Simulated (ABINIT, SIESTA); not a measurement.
Given: the input of a run of ABINIT 10.8.3 (patched build) on MoN2. The cell comes from a database or a generator and needn't be the stable form of this composition.

Contents of run.abi:

```
# Pseudopotentials
pp_dirpath "./"
pseudos "Mo.GGA_PBE-JTH.xml, N.GGA_PBE-JTH.xml"

# Structure
acell 10.7354503131 10.7354503131 7.9089854132
rprim
     0.9443317861    -0.3289946470     0.0000000000
     0.9443317861     0.3289946470     0.0000000000
    -0.3788925788     0.0000000000     0.9254406592
ntypat 2
znucl 42 7
natom 6
typat 1 1 2 2 2 2
xred
     0.6168460000     0.6168460000     0.3078430000
     0.3831540000     0.3831540000     0.6921570000
     0.5849950000     0.5849950000     0.8449120000
     0.4150050000     0.4150050000     0.1550880000
     0.8334050000     0.8334050000     0.5565300000
     0.1665950000     0.1665950000     0.4434700000
chkprim 0
chksymtnons 0
tolsym 1.0e-6

# Plane-wave basis
ecut 26.0
pawecutdg 48.0
pawxcdev 0

# k points
kptopt 1
ngkpt 8 8 7
nshiftk 1
shiftk 0.0 0.0 0.0

# Exchange and correlation
ixc 11

# Bands and occupations
nband 29
occopt 3
tsmear 0.05 eV

# SCF cycle
nstep 100
tolvrs 1.0e-9

# Output
iomode 3
prtwf 0
prtden 0
prteig 0
prtebands 0
```

Potentials or basis: JTH PAW PBE v2.0.

Command:

```sh
$ mpirun --bind-to none -np 4 abinit run.abi > log 2>&1
```

Translate it to SIESTA 5.4.2. Potentials or basis there: files PseudoDojo sr-pbe-0.4.1-standard, DZP (energy shift 0.003 Ry; two zetas on semicore shells).

As run (cutoffs and basis follow the program's own potentials, and thresholds, step limits or extra output files can differ):

The input MoN2.fdf:

```
SystemName                      MoN2
SystemLabel                     MoN2
NumberOfSpecies                 2
NumberOfAtoms                   6
%block ChemicalSpeciesLabel
  1  42 Mo
  2   7 N
%endblock ChemicalSpeciesLabel

LatticeConstant                 1.0 Ang
%block LatticeVectors
     5.3647070000    -1.8690040000     0.0000000000
     5.3647070000     1.8690040000     0.0000000000
    -1.5857620000     0.0000000000     3.8732050000
%endblock LatticeVectors
AtomicCoordinatesFormat         Fractional
%block AtomicCoordinatesAndAtomicSpecies
     0.6168460000     0.6168460000     0.3078430000  1  Mo
     0.3831540000     0.3831540000     0.6921570000  1  Mo
     0.5849950000     0.5849950000     0.8449120000  2  N
     0.4150050000     0.4150050000     0.1550880000  2  N
     0.8334050000     0.8334050000     0.5565300000  2  N
     0.1665950000     0.1665950000     0.4434700000  2  N
%endblock AtomicCoordinatesAndAtomicSpecies

%block kgrid.MonkhorstPack
    8   0   0  0.0
    0   8   0  0.0
    0   0   7  0.0
%endblock kgrid.MonkhorstPack
XC.Functional                   GGA
XC.Authors                      PBE
PAO.BasisSize                   DZP
PAO.EnergyShift                 0.003 Ry
Mesh.Cutoff                     800 Ry
OccupationFunction              FD
ElectronicTemperature           0.05 eV
MaxSCFIterations                120
SCF.MustConverge                false
SCF.Mixer.Method                Pulay
SCF.Mixer.Weight                0.25
SCF.Mixer.History               8
SCF.DM.Tolerance                5.0e-05
SCF.H.Tolerance                 1.0e-03 eV
WriteForces                     true
Charge.Mulliken                 end
Charge.Hirshfeld                end
Charge.Voronoi                  end
SaveRho                         true
SaveElectrostaticPotential      true
%block PAO.Basis
  Mo 5
  n=4 0 2
    3.234 0.000
  n=5 0 2
    8.986 0.000
  n=4 1 2
    3.729 0.000
  n=5 1 1
    8.986
  n=4 2 2
    6.762 0.000
%endblock PAO.Basis
```

Potentials or basis: PseudoDojo 0.4 standard (PBE files), converted to PSML, two zetas on semicore shells, DZP (energy shift 0.003 Ry; two zetas on semicore shells).

The run is started by

```bash
$ siesta MoN2.fdf > MoN2.out 2>&1
```

Both were run:

|  | ABINIT | SIESTA |
| --- | --- | --- |
| Pressure | -3.5 GPa | 2.9 GPa |

The two runs disagree by more than potentials and bases usually give (in gap, levels, pressure or energy); the cause wasn't traced.

Pressure is positive in compression.

Wall times with 6 atoms in the input: PBE single point in ABINIT, 6 min on 4 MPI ranks of Arm Neoverse N1. The hosts were shared with other jobs, which can slow a run.
